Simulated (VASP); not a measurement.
Here is a VASP 6.6.1 calculation.

Contents of INCAR:

```
PREC = Accurate ; ENCUT = 520
EDIFF = 1E-6 ; ISMEAR = 0
SIGMA = 0.1 ; LREAL = False
LASPH = True ; NELM = 60
ALGO = Normal ; ISIF = 2
LWAVE = False ; LCHARG = False
GGA = PE ; NBANDS = 26
```

Contents of KPOINTS:

```
regular mesh
0
Gamma
  12 12 12
```

POSCAR

```
Sn2Ir
1.0
    0.0000000000      3.1855229024      3.1855229024
    3.1855229024      0.0000000000      3.1855229024
    3.1855229024      3.1855229024      0.0000000000
Sn Ir
2 1
Direct
    0.2500000000      0.2500000000      0.2500000000
    0.7500000000      0.7500000000      0.7500000000
    0.0000000000      0.0000000000      0.0000000000
```

Potentials or basis: VASP PAW PBE potentials, release 64 (Sn_d, Ir).

Launch:

```console
$ cat potpaw_PBE.64/Sn_d/POTCAR potpaw_PBE.64/Ir/POTCAR > POTCAR
$ mpirun -np 1 vasp_std > vasp.out
```

Question: Predict the band gap on the k mesh.

Answer: None (metal or under the smearing width).

Question: Estimate the pressure.

Answer: 3.5 GPa.

Spin-orbit coupling is left out, which matters for the levels of Ir.

The PBE single point behind this (3 atoms in its input) took 47 s (wall time) on one MPI rank of Intel Xeon 6975P-C (Granite Rapids). The host was shared with other jobs, which can slow a run.
